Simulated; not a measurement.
# ZrO2: moving one atom along a line, part 2 of 3

Aim: for ZrO2, map the energy as atom 3 (O) is pushed off its site.

DFT PBE, scalar-relativistic, plane waves, PAW. Earlier steps stand in the parts before.

## 12. Changing settings: symmetry.detect false, occupations.method tetrahedron_uncorrected, width left out

File input.yaml:

```yaml
crystal:
  lattice:
    - [3.6210708618, 0.0, 0.0]
    - [0.0, 3.6210708618, 0.0]
    - [0.0, 0.0, 5.2824585185]
  atoms:
    - { symbol: Zr, position: [0.0, 0.0, 0.0] }
    - { symbol: Zr, position: [0.5, 0.5, 0.5] }
    - { symbol: O, position: [0.0, 0.4638954086, 0.1788670534] }
    - { symbol: O, position: [0.0, 0.5, 0.6927881265] }
    - { symbol: O, position: [0.5, 0.0, 0.3072118735] }
    - { symbol: O, position: [0.5, 0.0, 0.8072118735] }
  symmetry: { detect: false }
basis:
  ecutwfc: 420
kpoints:
  mp_grid: { grid: [6, 6, 4] }
hamiltonian:
  xc: pbe
scf:
  occupations: { method: tetrahedron_uncorrected }
output:
  forces: true
  eigenvalues: true
  stress: true
```

Started as:

```console
$ dft run input.yaml --threads 1 --pin off --max-ram 2560MiB --backend cpu --events-out ev --progress --plain --runs-dir out
```

The program printed:

```text
Warning: RAYON_NUM_THREADS=1 ignored (pool sized by the plan → 1); use --threads N
Engine: dft, aarch64-unknown-linux-gnu
Pseudopotentials: kind: paw
Pseudopotential: Zr, paw, valence charge 12, recommended cutoff 420 eV (normal), Zr.paw
Pseudopotential: O, paw, valence charge 6, recommended cutoff 420 eV (normal), O.paw
Functional definition: PBE
  parameter kappa = 0.804
  parameter beta = 0.06672455060314922
  exchange = pbe_x(kappa = kappa, mu = beta*pi^2/3)
  correlation = pbe_c(beta = beta)
Crystal: 6 atoms, lattice volume = 69.264 Å³
Basis set: ecut = 420 eV, 1345 PW (Γ), exchange–correlation on 50×50×72 points (8 copies of the dense FFT grid, shifted against one another)
Bands: 30, of which v1, the nominal top of the filled ones, is band 24 counted from 1 (23 counted from 0)
Symmetry: 1 space group operations
k-points: 76 of 144 (time reversal used)
Non-local potential: Zr, projectors of the file, l = 0: 3, l = 1: 2, l = 2: 2, l = 3: 2
Non-local potential: O, projectors of the file, l = 0: 2, l = 1: 2, l = 2: 1
PAW form: soft (Blöchl's): semilocal exchange-correlation on the pseudo side does not see the compensation charge
PAW one-centre angular grid: Zr, 590 points (default); XC on 64 Gauss nodes
PAW one-centre angular grid: O, 110 points (default); XC on 64 Gauss nodes
Initial density: superposition of atomic densities (neutral atoms: chi_scale 0, normalization atom), corrected by the library's trained network
Initial wavefunctions: pseudopotential atomic-orbital guess
Functional: x = pbe(κ = 0.804, μ = 0.2195149727645171), c = pbe(β = 0.06672455060314922)
SCF iter   1: F=—  HF=-10647.655087 eV  |F-HF|=—  |Δ(HF+E_count)|=         —  Δρ=3.20e-3  dr2=1.92e-3  ethr=1.77e-3  ⟨swp⟩=5.7  Hψ=9430  notcnv=0
preconditioner: auto → Resta (q_TF=auto, 2.567 Å⁻¹)  ε∞=4.1  [insulator: Δε(μ)=4.073 eV  Ē_g=16.681 eV  n_scr=20 (ndim 8)  ℏωp=29.6 eV  f_vac=0.019  ε∞_Penn≈4.1]
SCF iter   2: F=—  HF=-10647.655079 eV  |F-HF|=—  |Δ(HF+E_count)|=   7.53e-6  Δρ=1.65e-3  dr2=4.82e-4  ethr=3.99e-6  ⟨swp⟩=2.8  Hψ=5094  notcnv=0  defer=148
SCF iter   3: F=—  HF=-10647.655406 eV  |F-HF|=—  |Δ(HF+E_count)|=   3.27e-4  Δρ=6.20e-4  dr2=1.92e-4  ethr=1.00e-6  ⟨swp⟩=2.0  Hψ=3648  notcnv=0  defer=148
SCF iter   4: F=—  HF=-10647.655395 eV  |F-HF|=—  |Δ(HF+E_count)|=   1.10e-5  Δρ=1.05e-4  dr2=4.09e-6  ethr=4.00e-7  ⟨swp⟩=2.0  Hψ=3561  notcnv=0  defer=148
SCF iter   5: F=—  HF=-10647.655369 eV  |F-HF|=—  |Δ(HF+E_count)|=   2.55e-5  Δρ=4.63e-5  dr2=1.24e-6  ethr=8.51e-9  ⟨swp⟩=2.0  Hψ=3665  notcnv=0  defer=148
SCF iter   6: F=—  HF=-10647.655369 eV  |F-HF|=—  |Δ(HF+E_count)|=   4.57e-8  Δρ=1.60e-5  dr2=1.27e-7  ethr=2.58e-9  ⟨swp⟩=2.0  Hψ=3626  notcnv=0  defer=148
SCF iter   7: F=-10647.655369 eV  HF=-10647.655369 eV  |F-HF|=1.71e-8  |Δ(HF+E_count)|=   3.73e-8  Δρ=4.99e-6  dr2=1.73e-8  ethr=2.08e-10  ⟨swp⟩=5.6  Hψ=8021  notcnv=0
SCF 1 converged in 7 iterations: F = -10647.655369 eV  dr2 = 1.73e-8
SCF converged after 7 iterations
Free energy (F): -10647.655369 eV
Harris-Foulkes:  -10647.655369 eV  (|F-HF|=1.71e-8)
Internal energy: -10647.655369 eV  (E = F + TS)
E sigma→0 (E₀):  -10647.655369 eV
Fermi energy:    10.735258 eV
--- Per-component energies (eV) ---
  E_band       = -163.053207
  E_kinetic    = 1373.943544
  E_local      = -2405.046459  (includes V_loc(G=0)·N_el)
  E_nonlocal   = 343.259236
  E_hartree    = 794.793885
  E_xc         = -623.224246
  E_vxc        = -764.671712  (∫ρ·V_xc dr)
  E_paw        = -6537.876962  (= ΣΔE_a)
  E_vpaw       = -300.138405  (= ΣTr[D̂ρ^β])
  E_aug_tail   = 0.009996  (compensation charges beyond the density's cutoff)
  E_ewald      = -3593.514363
  E_smearing   = -0.000000  (= −TS)
  E_closure    = 0.000000  (closes the sum)
  Σ components = -10647.655369   (vs F -10647.655369, Δ=0.00e0)
--- Forces (eV/Å), atoms counted from 1 ---
  atom   1  Zr    -0.00000010    -1.40510864    -0.82260094
  atom   2  Zr     0.00000012    -0.09429454     0.23200067
  atom   3  O     -0.00000008     2.45718826     1.23743634
  atom   4  O     -0.00000008    -0.08679749    -0.60091807
  atom   5  O      0.00000010    -0.81184789     0.08652263
  atom   6  O     -0.00000005    -0.05916374    -0.13240659
  max |Σ_I F_I| component: 3.40e-5 eV/Å
--- Stress (GPa, compression-positive) ---
        0.434074       0.000000      -0.000000
        0.000000       4.090219       2.735552
       -0.000000       2.735552       2.671094
  P = ⅓ Tr σ = 2.3985 GPa (23.985 kbar)
--- Band table (eV; the first three rows and the last of 76) ---
  k-point 0: bands = ["-36.7983", "-36.5611", "-15.2398", "-14.7871", "-14.7789", "-14.6777", "-14.5511", "-14.5147", "-6.6880", "-5.5423", "-4.9947", "-4.7135", "6.0819", "6.2148", "6.4393", "6.4698", "8.3738", "8.4697", "9.2134", "9.4384", "9.7675", "10.4957", "10.5531", "10.6699", "14.8095", "15.3323", "15.9051", "16.2976", "17.3335", "17.4366"]
  k-point 1: bands = ["-36.7972", "-36.5622", "-15.1688", "-14.7897", "-14.7708", "-14.7388", "-14.5765", "-14.5232", "-6.4582", "-5.4449", "-5.2589", "-4.8314", "6.4675", "6.5813", "6.6316", "6.8082", "7.8430", "7.8485", "9.0591", "9.6633", "9.7839", "9.8516", "10.5332", "10.7008", "14.9443", "15.5626", "15.7245", "16.2563", "17.8537", "18.2829"]
  k-point 2: bands = ["-36.7962", "-36.5633", "-15.0362", "-14.9061", "-14.7622", "-14.7516", "-14.5977", "-14.5321", "-5.9324", "-5.8485", "-5.1785", "-5.0878", "6.9390", "7.0167", "7.2042", "7.2234", "7.5563", "7.7535", "8.1030", "8.1880", "10.0188", "10.1309", "10.5715", "10.7353", "15.2203", "15.4039", "15.9017", "16.1833", "18.8581", "18.8727"]
  k-point 75: bands = ["-36.7656", "-36.5311", "-15.1611", "-15.1596", "-15.1256", "-14.9461", "-14.8491", "-14.6438", "-5.0546", "-5.0209", "-4.9279", "-4.9199", "6.5110", "6.6404", "7.0089", "7.0206", "8.6808", "8.8705", "8.9403", "9.0456", "9.1998", "9.4061", "10.5499", "10.5745", "15.7264", "15.8501", "16.3319", "16.6567", "16.7605", "16.9557"]
```

It took 13 s on 1 thread of Arm Neoverse V1, shared host; peak memory 0.36 GiB.

```tsv
run	ending	energy change	pressure (GPa)	gap (eV)	force (eV/Å)	cycles	time
step 11	converged	0	2.4	4.07	2.75	7	9.6 s
variant	converged	0.0 meV/atom (σ→0)	2.4	4.07	2.75	7	13 s
```

The changed input (use of symmetry and smearing) leaves the energy the same to the digits printed.

## 13. Point x = 0.600 Å

File input.yaml:

```yaml
crystal:
  lattice:
    - [3.6210708618, 0.0, 0.0]
    - [0.0, 3.6210708618, 0.0]
    - [0.0, 0.0, 5.2824585185]
  atoms:
    - { symbol: Zr, position: [0.0, 0.0, 0.0] }
    - { symbol: Zr, position: [0.5, 0.5, 0.5] }
    - { symbol: O, position: [0.0, 0.3555816344, 0.1371038342] }
    - { symbol: O, position: [0.0, 0.5, 0.6927881265] }
    - { symbol: O, position: [0.5, 0.0, 0.3072118735] }
    - { symbol: O, position: [0.5, 0.0, 0.8072118735] }
basis:
  ecutwfc: 420
kpoints:
  mp_grid: { grid: [6, 6, 4] }
hamiltonian:
  xc: pbe
scf:
  occupations: { method: gaussian, width: 0.05 }
output:
  forces: true
  stress: true
  eigenvalues: true
```

Started as:

```console
$ dft run input.yaml --threads 1 --pin off --max-ram 2560MiB --backend cpu --events-out ev --progress --plain --runs-dir out
```

The program printed, shortened:

```text
[...]
SCF converged after 9 iterations
Free energy (F): -10642.137849 eV
[...]
E sigma→0 (E₀):  -10642.137849 eV
Fermi energy:    12.844672 eV
[...]
--- Forces (eV/Å), atoms counted from 1 ---
  atom   1  Zr     0.00000000   -22.88713953   -13.25173441
  atom   2  Zr     0.00000000    -0.11744313     2.38293504
  atom   3  O      0.00000000    25.76988109    14.25365700
  atom   4  O      0.00000000    -0.46176944    -2.81167375
  atom   5  O      0.00000000    -2.18101719     0.42443375
  atom   6  O      0.00000000    -0.12249042    -0.99758278
[...]
--- Stress (GPa, compression-positive) ---
       10.606657       0.000000       0.000000
        0.000000      71.712773      37.083518
        0.000000      37.083519      31.437479
  P = ⅓ Tr σ = 37.9190 GPa (379.190 kbar)
--- Band table (eV; the first three rows and the last of 56) ---
[...]
```

Wall time 11 s (1 thread of Arm Neoverse V1, shared host); peak memory 0.34 GiB.

## 14. Variant: pseudopotentials.kind nc, hubbard.sites [{species: Zr, l: d, u_eff: 6.0}], hubbard.double_counting fll, dr2_threshold 1.0e-05, ecutwfc left out

Edit input.yaml of step 13 so:

```diff
@@ -12,4 +12,2 @@
     - { symbol: O, position: [0.5, 0.0, 0.8072118735] }
-basis:
-  ecutwfc: 420
 kpoints:
@@ -18,7 +16,10 @@
   xc: pbe
+  pseudopotentials: { kind: nc }
+  hubbard: { sites: [{ species: Zr, l: d, u_eff: 6.0 }], double_counting: fll }
 scf:
   occupations: { method: gaussian, width: 0.05 }
+  convergence: { dr2_threshold: 1.0e-05 }
 output:
   forces: true
+  eigenvalues: true
   stress: true
-  eigenvalues: true
```

Started as:

```console
$ dft run input.yaml --threads 1 --pin off --max-ram 2560MiB --backend cpu --events-out ev --progress --plain --runs-dir out
```

The program printed:

```text
Warning: scf.convergence.dr2_threshold = 1e-5 eV is looser than this run's default, which is 1e-7 eV or tighter. The error in the forces grows as the threshold's square root, so leave the key out unless less accurate forces are enough
Warning: output.stress: scf.convergence.dr2_threshold = 1e-5 eV is looser than the 6e-10 eV advised for a printed stress (1e-10 eV for each atom of the cell: 6). What an SCF threshold leaves in a stress goes as its square root, and in the free energy as the threshold itself, and one threshold admits the most on a small cell: of the crystals measured, under no hybrid functional and no lock of the moments, on runs that ended without the residual-converged pass, on stresses that held no estimate of that error, the worst erred by over 100 MPa in a component at 1e-7 eV an atom and by under 5 at 1e-10. Set scf.convergence.dr2_threshold to 6e-10 eV or tighter. The threshold is an SCF's pass mark: one that does not reach it within its budget of iterations ends unconverged, or closes short of it on a stop that the run arms, and scf.convergence.dr2_threshold's page says what that costs each kind of run
Warning: RAYON_NUM_THREADS=1 ignored (pool sized by the plan → 1); use --threads N
[... 1 set-up line as earlier in the session ...]
Pseudopotentials: kind: nc
Pseudopotential: Zr, nc, valence charge 12, recommended cutoff 897.975746 eV (normal), Zr.nc.paw
Pseudopotential: O, nc, valence charge 6, recommended cutoff 1240 eV (normal), O.nc.paw
[... 5 set-up lines as earlier in the session ...]
Crystal: 6 atoms, lattice volume = 69.264 Å³
Basis set: ecut = 1240 eV, 6891 PW (Γ), exchange–correlation on 90×90×128 points (8 copies of the dense FFT grid, shifted against one another)
Bands: 30, of which v1, the nominal top of the filled ones, is band 24 counted from 1 (23 counted from 0)
[... 2 set-up lines as earlier in the session ...]
k-points: 56 of 144 (time reversal used)
Non-local potential: Zr, projectors of the file, l = 0: 2, l = 1: 2, l = 2: 2
[... 1 set-up line as earlier in the session ...]
Initial density: superposition of atomic densities (chi_scale 0.1, normalization cell, long waves of neutral atoms under a Hubbard term (reshape's long-wave potential 0.02 eV rms, cloud 2.41 Å wide))
[... 2 set-up lines as earlier in the session ...]
SCF iter   1: F=—  HF=-4607.831220 eV  |F-HF|=—  |Δ(HF+E_count)|=         —  Δρ=1.12e-1  dr2=7.76e0  ethr=3.10e-3  ⟨swp⟩=7.3  Hψ=8887  notcnv=0
preconditioner: auto → Resta (q_TF=auto, 2.567 Å⁻¹)  ε∞=3.7  [insulator: Δε(μ)=5.752 eV  Ē_g=17.646 eV  σ=0.050 eV  W_gap=1.00  n_scr=20 (ndim 8)  ℏωp=28.9 eV  f_vac=0.000  D(μ)=0.00/eV (n_scr^D=0)  ε∞_Penn≈3.7]
SCF iter   2: F=—  HF=-4605.942780 eV  |F-HF|=—  |Δ(HF+E_count)|=    1.89e0  Δρ=4.66e-2  dr2=1.02e0  ethr=3.10e-3  ⟨swp⟩=3.0  Hψ=3866  notcnv=0  defer=77
SCF iter   3: F=—  HF=-4605.837952 eV  |F-HF|=—  |Δ(HF+E_count)|=   1.05e-1  Δρ=1.80e-2  dr2=2.28e-1  ethr=2.13e-3  ⟨swp⟩=3.2  Hψ=3066  notcnv=0  defer=76
SCF iter   4: F=—  HF=-4605.844748 eV  |F-HF|=—  |Δ(HF+E_count)|=   6.80e-3  Δρ=5.87e-3  dr2=1.93e-2  ethr=4.75e-4  ⟨swp⟩=3.6  Hψ=3083  notcnv=0  defer=78
SCF iter   5: F=—  HF=-4605.850749 eV  |F-HF|=—  |Δ(HF+E_count)|=   6.00e-3  Δρ=3.33e-3  dr2=6.53e-3  ethr=4.03e-5  ⟨swp⟩=2.2  Hψ=3263  notcnv=0  defer=85
SCF iter   6: F=—  HF=-4605.851319 eV  |F-HF|=—  |Δ(HF+E_count)|=   5.69e-4  Δρ=7.46e-4  dr2=3.17e-4  ethr=1.36e-5  ⟨swp⟩=2.0  Hψ=2461  notcnv=0  defer=85
SCF iter   7: F=—  HF=-4605.851783 eV  |F-HF|=—  |Δ(HF+E_count)|=   4.64e-4  Δρ=4.77e-4  dr2=1.17e-4  ethr=6.60e-7  ⟨swp⟩=2.0  Hψ=2802  notcnv=0  defer=85
SCF iter   8: F=-4605.851787 eV  HF=-4605.851787 eV  |F-HF|=4.41e-7  |Δ(HF+E_count)|=   4.00e-6  Δρ=1.33e-4  dr2=9.01e-6  ethr=2.08e-8  ⟨swp⟩=14.4  Hψ=12014  notcnv=0
SCF 1 converged in 8 iterations: F = -4605.851787 eV  dr2 = 9.01e-6
SCF converged after 8 iterations
Free energy (F): -4605.851787 eV
Harris-Foulkes:  -4605.851787 eV  (|F-HF|=4.41e-7)
Internal energy: -4605.851787 eV  (E = F + TS)
E sigma→0 (E₀):  -4605.851787 eV
Fermi energy:    13.957703 eV
--- Per-component energies (eV) ---
  E_band       = -150.917008
  E_kinetic    = 2088.751119
  E_local      = -3142.223392  (includes V_loc(G=0)·N_el)
  E_nonlocal   = 151.397705
  E_hartree    = 865.901895
  E_xc         = -1068.823066
  E_vxc        = -987.308269  (∫ρ·V_xc dr)
  E_hubbard    = 9.628695  (on-site DFT+U / exact-exchange correction)
  E_vhub       = 6.658439  (the Hubbard potential's part of the band-sum identity)
  E_ewald      = -3510.484743
  E_smearing   = -0.000000  (= −TS)
  E_closure    = 0.000000  (closes the sum)
  Σ components = -4605.851787   (vs F -4605.851787, Δ=0.00e0)
--- Forces (eV/Å), atoms counted from 1 ---
  atom   1  Zr     0.00000000   -23.67215158   -13.44485319
  atom   2  Zr     0.00000000    -0.24525585     2.63039369
  atom   3  O      0.00000000    26.64635812    14.86459555
  atom   4  O      0.00000000    -0.39421092    -2.59616915
  atom   5  O      0.00000000    -2.20427427     0.02961025
  atom   6  O      0.00000000    -0.13089349    -1.48411215
  max |Σ_I F_I| component: 5.35e-4 eV/Å
--- Stress (GPa, compression-positive) ---
       18.975755       0.000000       0.000000
        0.000000      79.521695      37.506440
        0.000000      37.506440      37.370334
  P = ⅓ Tr σ = 45.2893 GPa (452.893 kbar)
--- Band table (eV; the first three rows and the last of 56) ---
  k-point 0: bands = ["-37.7084", "-36.0776", "-16.9904", "-15.8538", "-15.6392", "-15.5470", "-13.8767", "-13.6888", "-5.9507", "-4.7595", "-3.7978", "-3.4866", "6.0985", "6.7330", "6.7834", "7.5445", "8.3755", "8.8938", "9.3443", "10.0191", "10.2659", "10.7191", "11.2107", "11.5660", "16.7304", "16.8512", "16.9006", "18.2857", "18.2995", "19.3866"]
  k-point 1: bands = ["-37.7094", "-36.0793", "-16.9816", "-15.8571", "-15.6377", "-15.5481", "-13.8935", "-13.6896", "-5.7462", "-4.8458", "-3.9034", "-3.5527", "6.3013", "6.8443", "7.0717", "7.8511", "8.2355", "8.3841", "9.3857", "9.9939", "10.1135", "10.5923", "10.8871", "11.5971", "16.7549", "16.9713", "17.3618", "18.3004", "18.9468", "19.3096"]
  k-point 2: bands = ["-37.7108", "-36.0816", "-16.9727", "-15.8609", "-15.6363", "-15.5489", "-13.9103", "-13.6903", "-5.3452", "-5.1541", "-3.9662", "-3.6371", "6.5498", "6.9166", "7.4932", "8.0572", "8.0892", "8.7147", "8.7964", "9.2474", "9.9859", "10.5030", "11.0335", "11.6314", "16.7765", "17.1784", "18.2003", "18.3110", "18.7570", "19.5727"]
  k-point 55: bands = ["-37.6838", "-36.0478", "-17.2091", "-15.9516", "-15.8880", "-15.7198", "-14.0800", "-13.8687", "-4.6510", "-4.3146", "-3.6434", "-2.9137", "6.1526", "6.8699", "7.6165", "7.6995", "8.0546", "9.0508", "9.1983", "9.6830", "10.0640", "10.4974", "11.1267", "11.4303", "16.2841", "16.9688", "17.4264", "17.7453", "18.6513", "18.6771"]
Occupation matrices written to <dir>
```

Run time: 53 s. Hardware: 1 thread of Arm Neoverse V1, shared host; peak memory 0.92 GiB.

```tsv
run	ending	energy change	pressure (GPa)	gap (eV)	force (eV/Å)	cycles	time
step 13	converged	-	37.9	3.63	29.45	9	11 s
variant	converged	not comparable	45.3	4.65	30.51	8	53 s
```

A change of potentials puts the total energy on another scale; the pressure goes from 37.9 to 45.3 GPa, the gap on the mesh goes from 3.63 to 4.65 eV and the largest force goes from 29.45 to 30.51 eV/Å. The Hubbard U and cutoff changed too. Cost: 8 SCF cycles against 9, 53 s against 11 s.

## 15. x = -0.450 Å

Edit input.yaml of step 13 so:

```diff
@@ -8,3 +8,3 @@
     - { symbol: Zr, position: [0.5, 0.5, 0.5] }
-    - { symbol: O, position: [0.0, 0.3555816344, 0.1371038342] }
+    - { symbol: O, position: [0.0, 0.6083137742, 0.2345513457] }
     - { symbol: O, position: [0.0, 0.5, 0.6927881265] }
```

Started as:

```console
$ dft run input.yaml --threads 1 --pin off --max-ram 2560MiB --backend cpu --events-out ev --progress --plain --runs-dir out
```

The program printed, shortened:

```text
[...]
SCF converged after 7 iterations
Free energy (F): -10646.735735 eV
[...]
E sigma→0 (E₀):  -10646.735735 eV
Fermi energy:    13.057887 eV
[...]
--- Forces (eV/Å), atoms counted from 1 ---
  atom   1  Zr     0.00000000     1.50778252    -0.89268086
  atom   2  Zr     0.00000000     0.10682962     0.18610403
  atom   3  O      0.00000000    -4.55855823    -0.66939472
  atom   4  O      0.00000000     0.14561310     1.36177167
  atom   5  O      0.00000000     2.68198864    -0.11088900
  atom   6  O      0.00000000     0.11634282     0.12506242
[...]
--- Stress (GPa, compression-positive) ---
        7.908132       0.000000       0.000000
        0.000000       4.510172      -5.940501
        0.000000      -5.940500       3.094624
  P = ⅓ Tr σ = 5.1710 GPa (51.710 kbar)
--- Band table (eV; the first three rows and the last of 56) ---
[...]
```

Wall time 9.4 s (1 thread of Arm Neoverse V1, shared host); peak memory 0.34 GiB.

## 16. At x = 0.300 Å

Edit input.yaml of step 15 so:

```diff
@@ -8,3 +8,3 @@
     - { symbol: Zr, position: [0.5, 0.5, 0.5] }
-    - { symbol: O, position: [0.0, 0.6083137742, 0.2345513457] }
+    - { symbol: O, position: [0.0, 0.4277908172, 0.1649459804] }
     - { symbol: O, position: [0.0, 0.5, 0.6927881265] }
```

Started as:

```console
$ dft run input.yaml --threads 1 --pin off --max-ram 2560MiB --backend cpu --events-out ev --progress --plain --runs-dir out
```

The program printed, shortened:

```text
[...]
SCF converged after 6 iterations
Free energy (F): -10646.941412 eV
[...]
E sigma→0 (E₀):  -10646.941412 eV
Fermi energy:    12.853764 eV
[...]
--- Forces (eV/Å), atoms counted from 1 ---
  atom   1  Zr     0.00000000    -4.33259179    -2.65750715
  atom   2  Zr     0.00000000    -0.16163035     0.70915088
  atom   3  O      0.00000000     6.30209946     3.38369584
  atom   4  O      0.00000000    -0.18645426    -1.29904276
  atom   5  O      0.00000000    -1.50466204     0.20513719
  atom   6  O      0.00000000    -0.11682779    -0.34134784
[...]
--- Stress (GPa, compression-positive) ---
        2.578094       0.000000       0.000000
        0.000000      14.673447       7.851549
        0.000000       7.851549       8.094439
  P = ⅓ Tr σ = 8.4487 GPa (84.487 kbar)
--- Band table (eV; the first three rows and the last of 56) ---
[...]
```

Wall time 9.4 s (1 thread of Arm Neoverse V1, shared host); peak memory 0.34 GiB.

## 17. A further run, with the input changed

Edit input.yaml of step 16 so:

```diff
@@ -13,3 +13,3 @@
 basis:
-  ecutwfc: 420
+  ecutwfc: "14.7 Ry"
 kpoints:
@@ -20,5 +20,7 @@
   occupations: { method: gaussian, width: 0.05 }
+  convergence: { dr2_threshold: 0.0001 }
 output:
   forces: true
+  eigenvalues: true
   stress: true
-  eigenvalues: true
+accuracy: medium
```

Started as:

```console
$ dft run input.yaml --threads 1 --pin off --max-ram 2560MiB --backend cpu --events-out ev --progress --plain --runs-dir out
```

The program printed, shortened:

```text
Warning: basis.ecutwfc = 200.00368890801178 eV is below the records' recommended 420 eV, and the density's cutoff is lower with it unless basis.ecutrho_ratio is high enough to keep the records' density cutoff: compare with a run at a higher cutoff
Warning: scf.convergence.dr2_threshold = 1e-4 eV is looser than this run's default, which is 1e-7 eV or tighter. The error in the forces grows as the threshold's square root, so leave the key out unless less accurate forces are enough
Warning: output.stress: scf.convergence.dr2_threshold = 1e-4 eV is looser than the 6e-10 eV advised for a printed stress (1e-10 eV for each atom of the cell: 6). What an SCF threshold leaves in a stress goes as its square root, and in the free energy as the threshold itself, and one [...]
Warning: RAYON_NUM_THREADS=1 ignored (pool sized by the plan → 1); use --threads N
[...]
SCF converged after 7 iterations
Free energy (F): -10618.896598 eV
[...]
E sigma→0 (E₀):  -10618.896598 eV
Fermi energy:    13.208803 eV
[...]
--- Forces (eV/Å), atoms counted from 1 ---
  atom   1  Zr     0.00000000    -7.06572336    -3.56830613
  atom   2  Zr     0.00000000    -0.10110247     1.11859338
  atom   3  O      0.00000000     8.44910696     3.77079639
  atom   4  O      0.00000000    -0.08699468    -0.80811465
  atom   5  O      0.00000000    -1.10310737    -0.09466128
  atom   6  O      0.00000000    -0.09250844    -0.41840916
[...]
--- Stress (GPa, compression-positive) ---
        5.029927       0.000000       0.000000
        0.000000      20.011445      13.649186
        0.000000      13.649187      12.854720
  P = ⅓ Tr σ = 12.6320 GPa (126.320 kbar)
--- Band table (eV; the first three rows and the last of 56) ---
[...]
```

Run time: 4.6 s. Hardware: 1 thread of Arm Neoverse V1, shared host; peak memory 0.28 GiB.

(Continued in part 3 of 3.)
